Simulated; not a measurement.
# Al₂O₃ (P-6m2), a vibration from a frozen displacement

Method: DFT PBEsol, scalar-relativistic, plane waves, PAW. The runs took a 420 eV cutoff, a Γ-centred 12×12×4 mesh and Gaussian smearing (0.05 eV). No spin polarisation. Energies are free energies at this smearing, counted from the undisturbed cell; pressure is positive in compression.

The starting cell (relaxed at this level; this form isn't the usual structure):

```
CELL_PARAMETERS angstrom
2.86231 0.00000 0.00000
-1.43115 2.47883 0.00000
0.00000 0.00000 9.31962
ATOMIC_POSITIONS crystal
Al 0.00000 0.00000 0.14876
Al 0.00000 0.00000 0.85124
O 0.33333 0.66667 0.22158
O 0.66667 0.33333 0.00000
O 0.33333 0.66667 0.77842
```

The cell holds layers and no dispersion correction was added, so their binding is poorly described.

Atom 4 (O) is moved by x along the Cartesian unit vector (0.000, 1.000, 0.000); the cell and all other atoms stay fixed. The cell's volume is 66.12 Å³; the moved atoms weigh 15.999 u together and the others 85.961 u.

| x (Å) | ΔE (meV/cell) | total force on the moved atoms along the move (eV/Å) | pressure (GPa) |
| --- | --- | --- | --- |
| -0.4500 | 380.06 | 1.7302 | 2.7400 |
| -0.3375 | 210.61 | 1.2819 | 1.6813 |
| -0.2250 | 91.59 | 0.8350 | 0.8104 |
| -0.1125 | 22.23 | 0.4018 | 0.2113 |
| 0.0000 | 0.00 | 0.0000 | -0.0138 |
| 0.1125 | 20.50 | -0.3565 | 0.2511 |
| 0.2250 | 78.55 | -0.6700 | 1.1219 |
| 0.3375 | 170.79 | -0.9726 | 2.7024 |
| 0.3938 | 230.17 | -1.1399 | 3.7877 |
| 0.4500 | 299.47 | -1.3315 | 5.0786 |

Task: What frequency belongs to this motion?

Result: The force constant is k = −dF/dx = 3.370 eV/Å², from the parabola through x = -0.1125, 0 and 0.1125. In every cell the moved atoms swing against the rest, so the mass is μ = m₁m₂/(m₁ + m₂) = 13.489 u, and ν̃ = 521.5 cm⁻¹ × √(|k|/μ) = 261 cm⁻¹. The pattern needn't be a normal mode: ν̃² is then a weighted mean of the squared nonzero frequencies at the zone centre of this cell, taken without macroscopic field, so it lies between the lowest and the highest of them.

Task: How far does the harmonic law reach?

Result: At x = -0.450 Å, kx²/2 = 341.24 meV against the computed 380.06 meV (+11.4 %): the well stiffens in this direction at large amplitude.

Cost: 10 runs of about 2.5 core-minutes in all, on Intel Xeon Platinum 8259CL (Skylake/Cascade Lake) (shared hosts).